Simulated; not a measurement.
Input and command of a calculation (plane waves; scalar-relativistic PAW potentials unless the input names others):

```yaml
crystal:
  lattice:
    - [0.0, 3.7647200508, 3.7647200508]
    - [3.7647200508, 0.0, 3.7647200508]
    - [3.7647200508, 3.7647200508, 0.0]
  atoms:
    - { symbol: Zr, position: [0.5, 0.5, 0.5] }
    - { symbol: Zr, position: [0.75, 0.75, 0.75] }
    - { symbol: Ir, position: [0.125, 0.125, 0.125] }
    - { symbol: Ir, position: [0.625, 0.125, 0.125] }
    - { symbol: Ir, position: [0.125, 0.125, 0.625] }
    - { symbol: Ir, position: [0.125, 0.625, 0.125] }
basis:
  ecutwfc: 500
kpoints:
  mp_grid: { grid: [8, 8, 8] }
hamiltonian:
  xc: r2scan
scf:
  occupations: { method: fermi_dirac, width: 0.3 }
  n_extra_bands: 0
  max_iter: 100
output:
  forces: true
  eigenvalues: true
  stress: true
```

```bash
dft run input.yaml --threads 1 --pin off --max-ram 2560MiB --backend cpu --events-out ev --progress --plain --runs-dir out
```

Question: What will the program do with this input?

Answer: The program refuses it, because of too few bands (scf.n_extra_bands: not typed → 0). Also changed, but not at fault: scf.occupations: {"method": "gaussian", "width": 0.1} → {"method": "fermi_dirac", "width": 0.3}. With the sound run's settings it is accepted.

Abridged log:
```
Error: inconsistent input (scf.n_extra_bands, scf.occupations.method): n_bands = 46 leaves no empty band above the 46 bands per channel that the deck's 92 electrons occupy, and the occupations search for the Fermi level (a smearing at a finite width, or tetrahedra): a level found among occupied bands alone can fill a metal as an insulator; raise scf.n_extra_bands until at least 47 bands are solved (omitted, it auto-derives to 61) (see scf.n_extra_bands in the input reference)
```